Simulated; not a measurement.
Space group Fm-3m (No. 225). a = 6.545 Å, b = 6.545 Å, c = 6.545 Å, α = 90.00°, β = 90.00°, γ = 90.00°
| atom | site | symmetry | x | y | z |
| --- | --- | --- | --- | --- | --- |
| Li | 8c | -43m | 0.2500 | 0.7500 | 0.7500 |
| Li | 4b | m-3m | 0.5000 | 0.0000 | 0.0000 |
| Sb | 4a | m-3m | 0.0000 | 0.0000 | 0.0000 |

Equation of state of this Li$_{3}$Sb structure (not necessarily the ground state), with shape and atoms relaxed at each volume where symmetry leaves them free. All numbers below come from DFT r2SCAN, scalar-relativistic, plane waves, PAW.

Settings: cutoff 500 eV, Γ-centred mesh 8×8×8 on the computed 4-atom cell, Gaussian smearing of 0.02 eV; no spin polarisation.

| V (Å³/atom) | E − E(largest V) (meV/atom) | P (GPa) | gap on mesh (eV) |
| --- | --- | --- | --- |
| 15.417 | 16.68 | 5.49 | 1.17 |
| 15.943 | 1.51 | 3.80 | 1.15 |
| 16.469 | -8.51 | 2.34 | 1.13 |
| 16.994 | -14.07 | 1.08 | 1.12 |
| 17.520 | -15.80 | 0.00 | 1.11 |
| 18.045 | -14.22 | -0.94 | 1.09 |
| 18.571 | -9.76 | -1.76 | 1.08 |
| 19.272 | 0.00 | -2.68 | 1.06 |

**Question.** Fit a third-order Birch–Murnaghan equation to E(V).

**Answer.** V0 = 17.52 Å³/atom, B0 = 34 GPa, B0' = 3.8.

Spin-orbit coupling is left out, which matters for the bands of heavy elements.

Cost: 8 runs of about 2 core-minutes in all, on AMD EPYC (Zen 3) (shared hosts).